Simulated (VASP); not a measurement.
# GeSe (Fm-3m) in VASP: a series of runs

The runs below take GeSe through single point, with PBE.

All numbers are computed with VASP 6.6.1; they aren't measurements. Logs are shortened: lines on timing, memory, paths and dates and some standing lists are left out, and cuts for length are marked.

## Step 1: Starting point

It takes space group Fm-3m (No. 225, cubic). The conventional cell has a = 5.691 Å, b = 5.691 Å, c = 5.691 Å, α = 90.00°, β = 90.00°, γ = 90.00°. Ge (site symmetry m-3m) has 6 Se at 2.85 Å as nearest neighbours. Se (site symmetry m-3m) has 6 Ge at 2.85 Å as nearest neighbours.

Measurements of this composition are mostly on another form, of space group No. 62.

## Step 2: Single point, PBE

The input, INCAR:

```
ALGO = Normal ; EDIFF = 1E-7
ENCUT = 520 ; GGA = PE
ISIF = 2 ; ISMEAR = 0
LASPH = True ; LCHARG = False
LREAL = False ; LWAVE = False
NBANDS = 17 ; NELM = 60
PREC = Accurate ; SIGMA = 0.01
```

The input, KPOINTS:

```
k-points
0
Gamma
  5 5 5
```

The input, POSCAR:

```
GeSe
1.0
    0.0000000000      2.8454581856      2.8454581856
    2.8454581856      0.0000000000      2.8454581856
    2.8454581856      2.8454581856      0.0000000000
Ge Se
1 1
Direct
    0.0000000000      0.0000000000      0.0000000000
    0.5000000000      0.5000000000      0.5000000000
```

Potentials or basis: VASP PAW PBE potentials, release 64 (Ge_d, Se).

On the command line:

```sh
$ cat potpaw_PBE.64/Ge_d/POTCAR potpaw_PBE.64/Se/POTCAR > POTCAR
$ mpirun -np 1 vasp_std > vasp.out
```

OUTCAR:

```text
EDIFF = 1E-7
   ENCUT = 520
   GGA = PE
   ISIF = 2
   ISMEAR = 0
   LASPH = True
   LREAL = False
   NELM = 60
   PREC = Accurate

 ion  position               nearest neighbor table
   1  0.000  0.000  0.000-   2 2.85   2 2.85   2 2.85   2 2.85   2 2.85   2 2.85
   2  0.500  0.500  0.500-   1 2.85   1 2.85   1 2.85   1 2.85   1 2.85   1 2.85

  LATTYP: Found a face centered cubic cell.
 ALAT       =     5.6909163712

  Lattice vectors:

 A1 = (   0.0000000000,   2.8454581856,   2.8454581856)
 A2 = (   2.8454581856,   0.0000000000,   2.8454581856)
 A3 = (   2.8454581856,   2.8454581856,   0.0000000000)

Analysis of symmetry for initial positions (statically):
=====================================================================
 Subroutine PRICEL returns:
 Original cell was already a primitive cell.

 Routine SETGRP: Setting up the symmetry group for a
 face centered cubic supercell.

 Subroutine GETGRP returns: Found 48 space group operations
 (whereof 48 operations were pure point group operations)
 out of a pool of 48 trial point group operations.

The static configuration has the point symmetry O_h .

Analysis of symmetry for dynamics (positions and initial velocities):
=====================================================================
 Subroutine PRICEL returns:
 Original cell was already a primitive cell.

 Routine SETGRP: Setting up the symmetry group for a
 face centered cubic supercell.

 Subroutine GETGRP returns: Found 48 space group operations
 (whereof 48 operations were pure point group operations)
 out of a pool of 48 trial point group operations.

The dynamic configuration has the point symmetry O_h .

 Subroutine INISYM returns: Found 48 space group operations
 (whereof 48 operations are pure point group operations),
 and found     1 'primitive' translations

----------------------------------------------------------------------------------------

                                     Primitive cell

  volume of cell :      46.0773

  direct lattice vectors                    reciprocal lattice vectors
     0.000000000  2.845458186  2.845458186    -0.175718625  0.175718625  0.175718625
     2.845458186  0.000000000  2.845458186     0.175718625 -0.175718625  0.175718625
     2.845458186  2.845458186  0.000000000     0.175718625  0.175718625 -0.175718625

  length of vectors
     4.024085557  4.024085557  4.024085557     0.304353586  0.304353586  0.304353586

  position of ions in fractional coordinates (direct lattice)
     0.000000000  0.000000000  0.000000000
     0.500000000  0.500000000  0.500000000

  ion indices of the primitive-cell ions
   primitive index   ion index
                 1           1
                 2           2

----------------------------------------------------------------------------------------

 KPOINTS: k-points

Automatic generation of k-mesh.
 Grid dimensions read from file:
 generate k-points for:    5    5    5

 Generating k-lattice:

  Cartesian coordinates                     Fractional coordinates (reciprocal lattice)
    -0.035143725  0.035143725  0.035143725     0.200000000  0.000000000  0.000000000
     0.035143725 -0.035143725  0.035143725     0.000000000  0.200000000  0.000000000
     0.035143725  0.035143725 -0.035143725     0.000000000  0.000000000  0.200000000

  Length of vectors
     0.060870717  0.060870717  0.060870717

  Shift w.r.t. Gamma in fractional coordinates (k-lattice)
     0.000000000  0.000000000  0.000000000

 Subroutine IBZKPT returns following result:
 ===========================================

 Found     10 irreducible k-points:

 Following reciprocal coordinates:
            Coordinates               Weight
  0.000000  0.000000  0.000000      1.000000
  0.200000  0.000000  0.000000      8.000000
  0.400000  0.000000  0.000000      8.000000
  0.200000  0.200000  0.000000      6.000000
  0.400000  0.200000  0.000000     24.000000
 -0.400000  0.200000  0.000000     24.000000
 -0.200000  0.200000  0.000000     12.000000
  0.400000  0.400000  0.000000      6.000000
 -0.400000  0.400000  0.000000     12.000000
 -0.400000  0.400000  0.200000     24.000000
   k-points           NKPTS =     10   k-points in BZ     NKDIM =     10   number of bands    NBANDS=     17
   number of dos      NEDOS =    301   number of ions     NIONS =      2
   total plane-waves  NPLWV =  27000
   dimension x,y,z NGX =    30 NGY =   30 NGZ =   30
   dimension x,y,z NGXF=    60 NGYF=   60 NGZF=   60
   ions per type =               1   1
   NGX,Y,Z   is equivalent  to a cutoff of  12.39, 12.39, 12.39 a.u.
   NGXF,Y,Z  is equivalent  to a cutoff of  24.79, 24.79, 24.79 a.u.
 SYSTEM =  unknown system
   PREC   = accura    normal or accurate (medium, high low for compatibility)
   ISTART =      0    job   : 0-new  1-cont  2-samecut
   ICHARG =      2    charge: 1-file 2-atom 10-const
   ISPIN  =      1    spin polarized calculation?
   LNONCOLLINEAR =      F non collinear calculations
   LSORBIT =      F    spin-orbit coupling
   LASPH  =      T    aspherical Exc in radial PAW
   ENCUT  =  520.0 eV  38.22 Ry    6.18 a.u.   7.48  7.48  7.48*2*pi/ulx,y,z
   NELM   =     60;   NELMIN=  2; NELMDL= -5     # of ELM steps
   EDIFF  = 0.1E-06   stopping-criterion for ELM
   LREAL  =      F    real-space projection
   EDIFFG = 0.1E-05   stopping-criterion for IOM
   NSW    =      0    number of steps for IOM
   IBRION =     -1    ionic relax: 0-MD 1-quasi-New 2-CG
   NFREE  =      0    steps in history (QN), initial steepest desc. (CG)
   ISIF   =      2    stress and relaxation
   ISYM   =      2    0-nonsym 1-usesym 2-fastsym
   POTIM  = 0.5000    time-step for ionic-motion
   TEBEG  =    0.0;   TEEND  =   0.0 temperature during run
   PSTRESS=    0.0 pullay stress
   NELECT =      20.0000    total number of electrons
   NUPDOWN=      -1.0000    fix difference up-down
   EMIN   =  10.00;   EMAX   =-10.00  energy-range for DOS
   EFERMI =   0.00;   METHOD = LEGACY
   ISMEAR =     0;   SIGMA  =   0.01  broadening in eV -4-tet -1-fermi 0-gaus
   EFERMI_NEDOS =   21; number of points for ismear=-14 and -15
   IALGO  =     38    algorithm
   IMIX   =      4    mixing-type and parameters
     AMIX     =   0.40;   BMIX     =  1.00
     AMIX_MAG =   1.60;   BMIX_MAG =  1.00
  volume/ion in A,a.u.               =      23.04       155.47
  Fermi-wavevector in a.u.,A,eV,Ry     =   1.239527  2.342366 20.904358  1.536427
  Thomas-Fermi vector in A             =   2.374006
   LORBIT       =      0    0 simple, 1 ext, 2 COOP (PROOUT), +10 PAW based schemes
   GGA     = PE    functional components
   LHFCALC =     F    Hartree Fock is set to
   AEXX    =    0.0000 exact exchange contribution
   IVDW    =     0    specifies the selected vdW correction
   LEPSILON=     F    determine dielectric tensor
   LRPA    =     F    only Hartree local field effects (RPA)
 non-spin polarized calculation
 Gauss-broadening in eV      SIGMA  =   0.01
  energy-cutoff  :      520.00
  volume of cell :       46.08
 maximum number of plane-waves:      1252
 NGX is ok and might be reduce to    30
   NGX = 15   NGY = 15   NGZ = 15

 number of electron      20.0000005 magnetization

 Free energy of the ion-electron system (eV)
  ---------------------------------------------------
  ext. energy  EPLUGINS =         0.00000000
  ---------------------------------------------------
  free energy    TOTEN  =        -8.45516785 eV

  energy without entropy =       -8.45516785  energy(sigma->0) =       -8.45516785

 E-fermi :   4.4826     XC(G=0):  -9.9685

 val. band max:        4.4133776160   @ k =  -0.2000   0.2000   0.0000
 cond. band min:       5.5089770302   @ k =   0.4000   0.0000   0.0000
 fundamental gap:      1.0955994142
 Fermi energy:         4.4825577870

 k-point     1 :       0.0000    0.0000    0.0000
  band No.  band energies     occupation
      1     -20.3468      2.00000
      2     -20.3468      2.00000
      3     -20.3448      2.00000
      4     -20.3448      2.00000
      5     -20.3448      2.00000
      6      -9.7860      2.00000
[... 9 lines left out ...]
     16      10.8863      0.00000
     17      13.1806      0.00000

 k-point     2 :       0.2000    0.0000    0.0000
  band No.  band energies     occupation
      1     -20.3475      2.00000
      2     -20.3475      2.00000
      3     -20.3444      2.00000
      4     -20.3435      2.00000
      5     -20.3435      2.00000
      6      -9.4244      2.00000
[... 9 lines left out ...]
     16      11.8766      0.00000
     17      15.6276      0.00000

 k-point     3 :       0.4000    0.0000    0.0000
  band No.  band energies     occupation
      1     -20.3489      2.00000
      2     -20.3489      2.00000
      3     -20.3440      2.00000
      4     -20.3411      2.00000
      5     -20.3411      2.00000
      6      -8.6141      2.00000
[... 9 lines left out ...]
     16      14.5539      0.00000
     17      16.6048      0.00000

 k-point     4 :       0.2000    0.2000    0.0000
  band No.  band energies     occupation
      1     -20.3491      2.00000
      2     -20.3459      2.00000
      3     -20.3455      2.00000
      4     -20.3428      2.00000
      5     -20.3428      2.00000
      6      -9.3112      2.00000
[... 9 lines left out ...]
     16      13.2696      0.00000
     17      13.7668      0.00000

 k-point     5 :       0.4000    0.2000    0.0000
  band No.  band energies     occupation
      1     -20.3509      2.00000
      2     -20.3465      2.00000
      3     -20.3450      2.00000
      4     -20.3414      2.00000
      5     -20.3406      2.00000
      6      -8.6520      2.00000
[... 9 lines left out ...]
     16      15.7664      0.00000
     17      16.4903      0.00000

 k-point     6 :      -0.4000    0.2000    0.0000
  band No.  band energies     occupation
      1     -20.3503      2.00000
      2     -20.3479      2.00000
      3     -20.3431      2.00000
      4     -20.3415      2.00000
      5     -20.3406      2.00000
      6      -8.2837      2.00000
[... 9 lines left out ...]
     16      14.6339      0.00000
     17      17.6502      0.00000

 k-point     7 :      -0.2000    0.2000    0.0000
  band No.  band energies     occupation
      1     -20.3483      2.00000
      2     -20.3482      2.00000
      3     -20.3439      2.00000
      4     -20.3426      2.00000
      5     -20.3417      2.00000
      6      -8.9021      2.00000
[... 9 lines left out ...]
     16      14.7026      0.00000
     17      15.3562      0.00000

 k-point     8 :       0.4000    0.4000    0.0000
  band No.  band energies     occupation
      1     -20.3541      2.00000
      2     -20.3467      2.00000
      3     -20.3444      2.00000
      4     -20.3394      2.00000
      5     -20.3394      2.00000
      6      -8.3401      2.00000
[... 9 lines left out ...]
     16      16.6011      0.00000
     17      18.2171      0.00000

 k-point     9 :      -0.4000    0.4000    0.0000
  band No.  band energies     occupation
      1     -20.3536      2.00000
      2     -20.3455      2.00000
      3     -20.3454      2.00000
      4     -20.3399      2.00000
      5     -20.3394      2.00000
      6      -8.0951      2.00000
[... 9 lines left out ...]
     16      16.3978      0.00000
     17      17.6680      0.00000

 k-point    10 :      -0.4000    0.4000    0.2000
  band No.  band energies     occupation
      1     -20.3520      2.00000
      2     -20.3465      2.00000
      3     -20.3441      2.00000
      4     -20.3416      2.00000
      5     -20.3395      2.00000
      6      -8.1769      2.00000
[... 9 lines left out ...]
     16      16.6236      0.00000
     17      17.0988      0.00000

------------------------ aborting loop because EDIFF is reached ----------------------------------------

  FORCE on cell =-STRESS in cart. coord.  units (eV):
  Direction    XX          YY          ZZ          XY          YZ          ZX
  --------------------------------------------------------------------------------------
  -------------------------------------------------------------------------------------
  Total       -0.2408155     -0.2408155     -0.2408155      0.0000000     -0.0000000      0.0000000
  in kB       -8.3735280     -8.3735280     -8.3735280      0.0000000     -0.0000000      0.0000000
  external PRESSURE =      -8.3735280 kB  Pullay stress =       0.0000000 kB

 VOLUME and BASIS-vectors are now :
 -----------------------------------------------------------------------------
  energy-cutoff  :      520.00
  volume of cell :       46.08
      direct lattice vectors                 reciprocal lattice vectors
     0.000000000  2.845458186  2.845458186    -0.175718625  0.175718625  0.175718625
     2.845458186  0.000000000  2.845458186     0.175718625 -0.175718625  0.175718625
     2.845458186  2.845458186  0.000000000     0.175718625  0.175718625 -0.175718625

 POSITION                                       TOTAL-FORCE (eV/Angst)
 -----------------------------------------------------------------------------------
      0.00000      0.00000      0.00000        -0.000000     -0.000000     -0.000000
      2.84546      2.84546      2.84546         0.000000      0.000000      0.000000
 -----------------------------------------------------------------------------------
    total drift:                               -0.000000      0.000000      0.000000

  FREE ENERGIE OF THE ION-ELECTRON SYSTEM (eV)
  ---------------------------------------------------
  free  energy   TOTEN  =        -8.4551678481 eV

  energy  without entropy=       -8.4551678481  energy(sigma->0) =       -8.45516785
```

Wall time 9 s (1 thread of Intel Xeon Platinum 8488C (Sapphire Rapids), shared host); peak memory 0.16 GiB.

Results:

| Property | Result |
| --- | --- |
| Free energy | -8.4552 eV |
| Pressure | -0.8 GPa |

Caveat: this odd mesh misses L, where the gap lies, so gap, dielectric constants and Born charges aren't listed.

## Step 3: Single point, PBE

This run uses another cell than the first one, of 22.60 Å³/atom, 0.981 times its volume.

The input, INCAR:

```
PREC = Accurate
ENCUT = 520
EDIFF = 1E-6
ISMEAR = 0
SIGMA = 0.01
LREAL = False
LASPH = True
NELM = 80
ALGO = Normal
ISIF = 2
LWAVE = False
LCHARG = True
GGA = PE
LELF = True
LVHAR = True
NBANDS = 17
```

The input, KPOINTS:

```
Automatic mesh
0
Gamma
  5 5 5
```

The input, POSCAR:

```
GeSe
1.0
    0.0000000000      2.8270998798      2.8270998798
    2.8270998798      0.0000000000      2.8270998798
    2.8270998798      2.8270998798      0.0000000000
Ge Se
1 1
Direct
    0.0000000000      0.0000000000      0.0000000000
    0.5000000000      0.5000000000      0.5000000000
```

Potentials or basis: VASP PAW PBE potentials, release 64 (Ge_d, Se).

On the command line:

```sh
$ cat potpaw_PBE.64/Ge_d/POTCAR potpaw_PBE.64/Se/POTCAR > POTCAR
$ mpirun -np 1 vasp_std > vasp.out
```

Run time: 8.2 s. Hardware: 1 thread of Intel Xeon Platinum 8488C (Sapphire Rapids), shared host; peak memory 0.16 GiB.

Results (log left out):

```yaml
Free_energy: -8.4567 eV
Pressure: 0.2 GPa
```

Levels at points of the mesh, in eV from the Fermi level:
```tsv
k point	band 8	band 9	band 10	band 11	band 12	band 13
(0.00, 0.00, 0.00)	-1.98	-1.98	-1.98	4.30	4.30	4.30
```

Caveat: this odd mesh misses L, where the gap lies, so gap, dielectric constants and Born charges aren't listed.

## Step 4: Single point, PBE

This run uses another cell than the first one, of 23.48 Å³/atom, 1.019 times its volume.

The input, INCAR:

```
PREC = Accurate
ENCUT = 520
EDIFF = 1E-7
ISMEAR = 0
SIGMA = 0.01
LREAL = False
LASPH = True
NELM = 100
ALGO = Normal
ISIF = 2
LWAVE = False
LCHARG = False
GGA = PE
NBANDS = 17
```

The input, KPOINTS:

```
regular mesh
0
Gamma
  5 5 5
```

The input, POSCAR:

```
GeSe
1.0
    0.0000000000      2.8635826118      2.8635826118
    2.8635826118      0.0000000000      2.8635826118
    2.8635826118      2.8635826118      0.0000000000
Ge Se
1 1
Direct
    0.0000000000      0.0000000000      0.0000000000
    0.5000000000      0.5000000000      0.5000000000
```

On the command line:

```sh
$ cat potpaw_PBE.64/Ge_d/POTCAR potpaw_PBE.64/Se/POTCAR > POTCAR
$ mpirun -np 1 vasp_std > vasp.out
```

Run time: 9.6 s. Hardware: 1 thread of Intel Xeon Platinum 8488C (Sapphire Rapids), shared host; peak memory 0.16 GiB.

It converged, with:

- Free energy: -8.4479 eV
- Pressure: -1.8 GPa

Levels at points of the mesh, in eV from the Fermi level:
| k point | band 6 | band 7 | band 8 | band 9 | band 10 | band 11 | band 12 | band 13 | band 14 | band 15 |
| --- | --- | --- | --- | --- | --- | --- | --- | --- | --- | --- |
| (0.00, 0.00, 0.00) | -14.07 | -5.35 | -1.78 | -1.78 | -1.78 | 4.27 | 4.27 | 4.27 | 6.49 | 6.49 |

Caveat: this odd mesh misses L, where the gap lies, so gap, dielectric constants and Born charges aren't listed.

## Step 5: Overview

```csv
cell,pressure (GPa)
"Fm-3m, 23.04 Å³/atom",-0.8
"Fm-3m, 22.6 Å³/atom",0.2
"Fm-3m, 23.48 Å³/atom",-1.8
```

Alike in all rows: task single point; level PBE; potentials or basis VASP PAW PBE potentials, release 64 (Ge_d, Se); no spin polarisation; k mesh 5 × 5 × 5; cutoff (eV) 520; smearing gaussian 0.01 eV.

Total energies depend on the potentials used, so only differences within one code and one set of settings carry meaning.
